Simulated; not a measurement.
# NiO2 (R-3m): relaxation of the atoms with BLYP+D3(BJ)

Aim: the relaxation of the atoms of NiO2 with BLYP+D3(BJ).

All numbers are computed with an electronic-structure code; they aren't measurements. Logs are shortened: lines on timing, memory, paths and dates and some standing lists are left out, and cuts for length are marked.

## 1. The undisturbed crystal

The structure is trigonal, space group R-3m (No. 166). The conventional cell has a = 2.804 Å, b = 2.804 Å, c = 20.923 Å, α = 90.00°, β = 90.00°, γ = 120.00°. Around Ni (site symmetry -3m) lie 6 O at 1.88 Å. O (site symmetry 3m) is surrounded by 3 Ni at 1.88 Å.

The cell comes from a database or a generator and needn't be the stable form of this composition.

## 2. Relaxation of the atoms, BLYP+D3(BJ), non-collinear spin, random start, spin-orbit coupling (atoms moved at random, drawn with an rms of 0.05 Å)

Contents of input.yaml:

```yaml
crystal:
  lattice:
    - [1.4021288975, 0.8095194964, 6.9742947559]
    - [-1.4021288975, 0.8095194964, 6.9742947559]
    - [0.0, -1.6190389928, 6.9742947559]
  atoms:
    - { symbol: Ni, position: [0.013229, 0.004947, -0.010256], spin: 0.8, spin_axis: [0.548559, 0.182436, -0.815966] }
    - { symbol: O, position: [0.371157, 0.394296, 0.369142] }
    - { symbol: O, position: [0.619657, 0.629426, 0.620926] }
kpoints:
  mp_grid: { grid: [8, 8, 8] }
scf:
  occupations: { method: cold, width: 0.01 }
hamiltonian:
  xc: blyp
  dispersion: d3bj
  pseudopotentials: { kind: all_electron, lapw: { basis_error: 0.001 } }
magnetization:
  noncollinear: true
  spin_orbit: true
output:
  forces: true
  stress: true
relax:
  f_tol: 0.005
  max_steps: 60
```

Potentials or basis: all-electron LAPW, relativistic spinors.

On the command line:

```bash
$ dft run input.yaml --threads 4 --pin off --max-ram 10240MiB --backend cpu --events-out ev --progress --plain --runs-dir out
```

The log of the run:

```text
Warning: RAYON_NUM_THREADS=4 ignored (pool sized by the plan → 4); use --threads N
The last accepted step is kept in <dir> (removed where the run ends without a failure and the disk answers)
LAPW: plane waves up to 11.936 Å⁻¹, error target 1.0e-3 eV per atom; Dirac's equation on spinors; O in spheres of 0.786 Å, 8 of its electrons in bands; Ni in spheres of 0.974 Å, 18 of its electrons in bands (how accurate: hamiltonian.pseudopotentials.lapw.basis_error, Limitations)
Engine: dft, aarch64-unknown-linux-gnu
Pseudopotentials: kind: all_electron
Pseudopotential: Ni, LAPW, valence charge 18, lapw/all_electron/dirac/gaussian/Ni, Dirac's equation, gaussian nucleus
Pseudopotential: O, LAPW, valence charge 8, lapw/all_electron/dirac/gaussian/O, Dirac's equation, gaussian nucleus
Functional definition: BLYP
  parameter beta = 0.0042
  parameter a = 0.04918
  parameter b = 0.132
  parameter c = 0.2533
  parameter d = 0.349
  exchange = b88_x(beta = beta)
  correlation = lyp_c(a = a, b = b, c = c, d = d)
Crystal: 3 atoms, lattice volume = 47.497 Å³
Basis set: ecut = 542.8050459792316 eV, 1383 PW (Γ), FFT grids on a1−a3, a2−a3, a3, exchange–correlation at level 2
Bands: 42, of which v1, the nominal top of the filled ones, is band 34 counted from 1 (33 counted from 0)
Symmetry: 1 space group operations
Magnetic group: BNS 1.1 (UNI 1), of the structure as read, at distance tolerance 3.6e-5 Å
k-points: 512
Non-local potential: Ni, projectors of the file, none
Non-local potential: O, projectors of the file, none
Initial density: superposition of atomic densities (chi_scale 0.1, normalization cell, long waves kept (reshape's long-wave potential 0.74 eV rms))
Starting moments: Σ|m| = 0.8 μB on 1 of 3 sites
Initial wavefunctions: plane waves of lowest kinetic energy (no species holds an atomic orbital)
Functional: x = b88, c = lyp
iter 1 solved again at ethr=1.88e-2 eV; its pass at ethr=1.00e-1 eV (dr2=6.39e0 eV) is discarded
SCF iter   1: F=—  HF=-45492.738338 eV  |F-HF|=—  |Δ(HF+E_count)|=         —  Δρ=1.15e-1  dr2=6.38e0  dr2_m=2.23e-1  ethr=1.88e-2  |M|=5.40e-3 ∫|m|=2.27e-1 μB  β_m=0.30  ⟨swp⟩=2.0  Hψ=151519  notcnv=0
preconditioner: auto → none  [insulator: Δε(μ)=0.721 eV  Ē_g=12.730 eV  σ=0.010 eV  W_gap=1.00  n_scr=4 (ndim 8)  ℏωp=25.3 eV  f_vac=0.424  D(μ)=0.00/eV (n_scr^D=0)  ε∞_Penn≈4.9]
SCF iter   2: F=—  HF=-45494.160734 eV  |F-HF|=—  |Δ(HF+E_count)|=    1.42e0  S|Δr|=    0.00e0  Δρ=1.21e-1  dr2=9.56e0  dr2_m=1.22e-1  ethr=1.88e-2  |M|=1.64e-4 ∫|m|=1.75e-1 μB  β_m=0.30  ⟨swp⟩=2.9  Hψ=66684  notcnv=0
SCF iter   3: F=—  HF=-45491.272364 eV  |F-HF|=—  |Δ(HF+E_count)|=    2.89e0  S|Δr|=    0.00e0  Δρ=3.71e-2  dr2=8.81e-1  dr2_m=5.92e-2  ethr=1.88e-2  |M|=1.29e-3 ∫|m|=1.76e-1 μB  β_m=0.30  ⟨swp⟩=2.0  Hψ=65029  notcnv=0
SCF iter   4: F=—  HF=-45491.300253 eV  |F-HF|=—  |Δ(HF+E_count)|=   2.79e-2  S|Δr|=    0.00e0  Δρ=3.40e-2  dr2=1.17e0  dr2_m=3.19e-2  ethr=2.59e-3  |M|=8.14e-4 ∫|m|=1.53e-1 μB  β_m=0.30  ⟨swp⟩=3.0  Hψ=68385  notcnv=0
iter 5 solved again at ethr=1.06e-4 eV; its pass at ethr=2.59e-3 eV (dr2=3.61e-2 eV) is discarded
SCF iter   5: F=—  HF=-45491.162289 eV  |F-HF|=—  |Δ(HF+E_count)|=   1.38e-1  S|Δr|=    0.00e0  Δρ=1.05e-2  dr2=3.63e-2  dr2_m=1.80e-2  ethr=1.06e-4  |M|=6.52e-4 ∫|m|=1.27e-1 μB  β_m=0.30  ⟨swp⟩=2.3  Hψ=115309  notcnv=0
SCF iter   6: F=—  HF=-45491.166770 eV  |F-HF|=—  |Δ(HF+E_count)|=         —  Δρ=7.90e-3  dr2=4.03e-3  dr2_m=1.02e-2  ethr=1.06e-4  |M|=5.29e-4 ∫|m|=1.08e-1 μB  β_m=0.30  ⟨swp⟩=2.9  Hψ=68744  notcnv=0
the basis was enlarged: its passes take 2.3 MiB over the memory plan, 4 of 4 planned eigensolver slots
SCF iter   7: F=—  HF=-45491.168936 eV  |F-HF|=—  |Δ(HF+E_count)|=   2.17e-3  S|Δr|=    0.00e0  Δρ=6.06e-3  dr2=5.71e-4  dr2_m=6.00e-3  ethr=1.18e-5  |M|=4.31e-4 ∫|m|=9.09e-2 μB  β_m=0.30  ⟨swp⟩=2.6  Hψ=67580  notcnv=0
Mixer restart at iter 7: flushing history
spin-set hold released at iteration 7 (site moments contracting): the magnetisation degrees of freedom join the quasi-Newton model from the next iteration; the mixer history was flushed
SCF iter   8: F=—  HF=-45491.170733 eV  |F-HF|=—  |Δ(HF+E_count)|=   1.80e-3  S|Δr|=    0.00e0  Δρ=4.69e-3  dr2=2.02e-3  dr2_m=3.60e-3  ethr=1.68e-6  |M|=3.50e-4 ∫|m|=7.69e-2 μB  β_m=0.65  ⟨swp⟩=2.4  Hψ=66465  notcnv=0
SCF iter   9: F=—  HF=-45491.257251 eV  |F-HF|=—  |Δ(HF+E_count)|=   8.65e-2  S|Δr|=    0.00e0  Δρ=2.42e-2  dr2=6.58e-1  dr2_m=4.26e-4  ethr=1.68e-6  |M|=1.37e-4 ∫|m|=3.67e-2 μB  β_m=0.27  ⟨swp⟩=4.1  Hψ=84727  notcnv=0  recentre
[... 41 lines left out ...]
SCF iter   1: F=—  HF=-45491.259479 eV  |F-HF|=—  |Δ(HF+E_count)|=         —  Δρ=3.71e-5  dr2=2.55e-7  dr2_m=3.90e-13  ethr=7.49e-10  |M|=8.58e-9 ∫|m|=6.15e-7 μB  β_m=0.30  ⟨swp⟩=2.0  Hψ=89088  notcnv=0
preconditioner: auto → none  [insulator: Δε(μ)=1.389 eV  Ē_g=12.121 eV  σ=0.010 eV  W_gap=1.00  n_scr=4 (ndim 8)  ℏωp=25.3 eV  f_vac=0.445  D(μ)=0.00/eV (n_scr^D=0)  ε∞_Penn≈5.3]
SCF iter   2: F=—  HF=-45491.259479 eV  |F-HF|=—  |Δ(HF+E_count)|=   1.26e-7  S|Δr|=    0.00e0  Δρ=3.07e-5  dr2=4.57e-7  dr2_m=2.27e-13  ethr=7.49e-10  |M|=7.12e-9 ∫|m|=5.10e-7 μB  β_m=0.29  ⟨swp⟩=2.0  Hψ=62976  notcnv=0
SCF iter   3: F=—  HF=-45491.259479 eV  |F-HF|=—  |Δ(HF+E_count)|=   4.32e-8  S|Δr|=    0.00e0  Δρ=2.82e-5  dr2=4.95e-7  dr2_m=1.70e-13  ethr=7.49e-10  |M|=6.36e-9 ∫|m|=4.45e-7 μB  β_m=0.24  ⟨swp⟩=2.0  Hψ=62976  notcnv=0
iter 4 solved again at ethr=7.65e-12 eV; its pass at ethr=7.49e-10 eV (dr2=2.60e-9 eV) is discarded
SCF iter   4: F=-45491.259479 eV  HF=-45491.259479 eV  |F-HF|=1.03e-9  |Δ(HF+E_count)|=   2.92e-8  S|Δr|=    0.00e0  Δρ=3.92e-6  dr2=2.68e-9  dr2_m=2.40e-14  ethr=9.51e-12 (applied; sched 7.65e-12)  |M|=3.55e-9 ∫|m|=2.54e-7 μB  ⟨swp⟩=2.0  Hψ=106613  notcnv=0
the starting moments were not kept: the SCF closed with an absolute magnetisation of 2.5e-7 μB, where they sum to 0.8 μB in size (1 site). That is at most 0.1 of that sum. Measured as dr2_m measures the in/out step, that magnetisation stands 1.6e-14 eV from none, at or under the dr2_threshold of 2.5e-8 eV: it is no larger than a step whose dr2_m would equal this threshold.
SCF 4 converged in 4 iterations: F = -45491.259479 eV  dr2 = 2.68e-9
relax step   4: F+E_penalty+E_count = -45491.25947918 eV  Δ(F+E_penalty+E_count) = -1.215e-7 eV  max|allowed force component| = 1.324e-2 eV/Å  Δτ_max = 0.0000 Å  (4 SCF iters, accepted)
SCF iter   1: F=—  HF=-45491.259491 eV  |F-HF|=—  |Δ(HF+E_count)|=         —  Δρ=1.10e-4  dr2=4.81e-6  dr2_m=5.54e-14  ethr=2.33e-7  |M|=3.38e-9 ∫|m|=5.24e-7 μB  β_m=0.30  ⟨swp⟩=3.1  Hψ=78454  notcnv=0
preconditioner: auto → none  [insulator: Δε(μ)=1.390 eV  Ē_g=12.125 eV  σ=0.010 eV  W_gap=1.00  n_scr=4 (ndim 8)  ℏωp=25.3 eV  f_vac=0.445  D(μ)=0.00/eV (n_scr^D=0)  ε∞_Penn≈5.3]
SCF iter   2: F=—  HF=-45491.259492 eV  |F-HF|=—  |Δ(HF+E_count)|=   1.17e-6  S|Δr|=    0.00e0  Δρ=1.30e-4  dr2=1.13e-5  dr2_m=2.00e-14  ethr=1.41e-8  |M|=2.99e-9 ∫|m|=3.11e-7 μB  β_m=0.30  ⟨swp⟩=3.0  Hψ=64673  notcnv=0
SCF iter   3: F=—  HF=-45491.259490 eV  |F-HF|=—  |Δ(HF+E_count)|=   2.74e-6  S|Δr|=    0.00e0  Δρ=4.06e-5  dr2=5.66e-7  dr2_m=1.54e-14  ethr=1.41e-8  |M|=2.78e-9 ∫|m|=3.86e-7 μB  β_m=0.33  ⟨swp⟩=2.0  Hψ=63016  notcnv=0
iter 4 solved again at ethr=1.22e-10 eV; its pass at ethr=1.66e-9 eV (dr2=4.15e-8 eV) is discarded
SCF iter   4: F=—  HF=-45491.259490 eV  |F-HF|=—  |Δ(HF+E_count)|=   1.50e-7  S|Δr|=    0.00e0  Δρ=1.19e-5  dr2=4.14e-8  dr2_m=8.10e-15  ethr=1.22e-10  |M|=1.96e-9 ∫|m|=1.56e-7 μB  β_m=0.42  ⟨swp⟩=2.0  Hψ=106514  notcnv=0
SCF iter   5: F=—  HF=-45491.259490 eV  |F-HF|=—  |Δ(HF+E_count)|=   6.30e-8  S|Δr|=    0.00e0  Δρ=2.04e-5  dr2=4.64e-7  dr2_m=3.70e-15  ethr=1.22e-10  |M|=1.32e-9 ∫|m|=1.04e-7 μB  β_m=0.27  ⟨swp⟩=3.0  Hψ=65568  notcnv=0  recentre
SCF iter   6: F=-45491.259490 eV  HF=-45491.259490 eV  |F-HF|=2.26e-10  |Δ(HF+E_count)|=   4.92e-8  S|Δr|=    0.00e0  Δρ=3.12e-6  dr2=2.47e-9  dr2_m=3.12e-15  ethr=1.22e-10  |M|=1.15e-9 ∫|m|=9.86e-8 μB  ⟨swp⟩=2.4  Hψ=63378  notcnv=0
the starting moments were not kept: the SCF closed with an absolute magnetisation of 9.8e-8 μB, where they sum to 0.8 μB in size (1 site). That is at most 0.1 of that sum. Measured as dr2_m measures the in/out step, that magnetisation stands 2.1e-15 eV from none, at or under the dr2_threshold of 2.5e-8 eV: it is no larger than a step whose dr2_m would equal this threshold.
SCF 5 converged in 6 iterations: F = -45491.259490 eV  dr2 = 2.47e-9
relax step   5: F+E_penalty+E_count = -45491.25948956 eV  Δ(F+E_penalty+E_count) = -1.038e-5 eV  max|allowed force component| = 1.273e-3 eV/Å  Δτ_max = 0.0008 Å  (6 SCF iters, accepted)
SCF converged after 6 iterations
Stability not checked: this state was not tested for a lower state beside it, because cold or Methfessel-Paxton smearing, or corrected tetrahedra, fill the levels in a way that the test cannot read (fill_not_monotonic; see scf.lower_state_search)
Magnetization: |M| = 0.0000 μB,  M = (-0.0000, -0.0000, +0.0000) μB
Absolute magnetization: 0.0000 μB (∫|m|)
  site 0: m = (-0.0000, -0.0000, +0.0000) μB, |m| = 0.0000 μB  (R = 0.97 Å)
  site 1: m = (+0.0000, +0.0000, -0.0000) μB, |m| = 0.0000 μB  (R = 0.79 Å)
  site 2: m = (-0.0000, -0.0000, +0.0000) μB, |m| = 0.0000 μB  (R = 0.79 Å)
Free energy (F): -45491.259490 eV
Harris-Foulkes:  -45491.259490 eV  (|F-HF|=2.26e-10)
Internal energy: -45491.259490 eV  (E = F + TS)
E sigma→0 (E₀):  -45491.259490 eV
Fermi energy:    2.746517 eV
Step filling:    the computed levels leave a gap of 1.3898 eV = 139.0 smearing widths at the electron count; against every level under it full and every level over it empty, smearing changes F+E_penalty+E_count by +0.00e0 meV and its σ→0 estimate by +0.00e0 meV
--- Per-component energies (eV) ---
  E_band       = -2666.205749
  E_kinetic    = 46159.847209
  E_xc         = -2205.009979
  E_electrostatic = -89445.377045  (all electrons and nuclei)
  E_disp       = -0.719675  (pairwise vdW)
  E_smearing   = -0.000000  (= −TS)
  E_closure    = 0.000000  (closes the sum)
  E_atoms      = -45472.507346  (free atoms, spherical and without spin; not in F)
  Σ components = -45491.259490   (vs F -45491.259490, Δ=0.00e0)
  Basis errors (estimates in eV, not in F): energy 5.5e-4 per atom: plane waves 5.2e-4 (3.2e-4 summed), levels above the bands 0.0e0, relativity 9.3e-8, radial functions 3.6e-5, core shells 4.5e-7; eigenvalues (radial functions only) 2.1e-6; not estimated: angular momenta, meshes, grids; target (lapw.basis_error) 1.0e-3; muffin-tin radii O 0.786 Å, Ni 0.974 Å
--- Forces (eV/Å), atoms counted from 1 ---
  atom   1  Ni    -0.00008635    -0.00005311     0.00004898
  atom   2  O     -0.00005709     0.00004038     0.00118630
  atom   3  O      0.00014731     0.00001109    -0.00129147
  max |Σ_I F_I| component: 5.62e-5 eV/Å
--- Stress (GPa, compression-positive) ---
        3.115751       0.000220      -0.000632
        0.000220       3.115817       0.000092
       -0.000632       0.000092      -0.527807
  P = ⅓ Tr σ = 1.9013 GPa (19.013 kbar)
--- Relaxed structure (5 steps of the walk, 5 accepted, 0 SCFs on fresh bases) ---
  F+E_penalty+E_count = -45491.25948956 eV   max|allowed force component| = 1.273e-3 eV/Å
  atoms:
    - { symbol: Ni, position: [0.0013488699753332035, 0.009555633095123832, -0.006729962718069232] }
    - { symbol: O, position: [0.3809115984681521, 0.3891160368961987, 0.3728335743712876] }
    - { symbol: O, position: [0.6217825315565149, 0.6299973300086776, 0.6137083883467817] }
```

Run time: 38 min. Hardware: 4 threads of Arm Neoverse V2, shared host; peak memory 4.6 GiB.

Results:

| Property | Result |
| --- | --- |
| Free energy | -45491.2595 eV |
| Energy gained by relaxing | 28.6 meV/atom |
| Ionic steps | 5 |
| Pressure after relaxing | 1.9 GPa |
| Band gap on the k mesh | 1.39 eV |
| Net moment | 0.00 μB per cell |
| Absolute moment | 0.00 μB per cell |

Stress tensor (GPa, compression positive):
```
 3.12  0.00  0.00
 0.00  3.12  0.00
 0.00  0.00 -0.53
```

The path:
```tsv
step	energy change (eV)	largest force (eV/Å)
1	0.0000	1.6932
2	-0.0556	1.0348
3	-0.0859	0.0139
4	-0.0859	0.0137
5	-0.0859	0.0013
```

Final structure:
```
CELL_PARAMETERS angstrom
1.40213 0.80952 6.97429
-1.40213 0.80952 6.97429
0.00000 -1.61904 6.97429
ATOMIC_POSITIONS crystal
Ni 0.00135 0.00956 0.99327
O 0.38091 0.38912 0.37283
O 0.62178 0.63000 0.61371
```

Moments on the atoms (μB; x, y, z):
```
Ni  0.00 0.00 0.00
O   0.00 0.00 0.00
O   0.00 0.00 0.00
```

Caveat: the magnetic state may not be the lowest; the starting moments weren't kept.
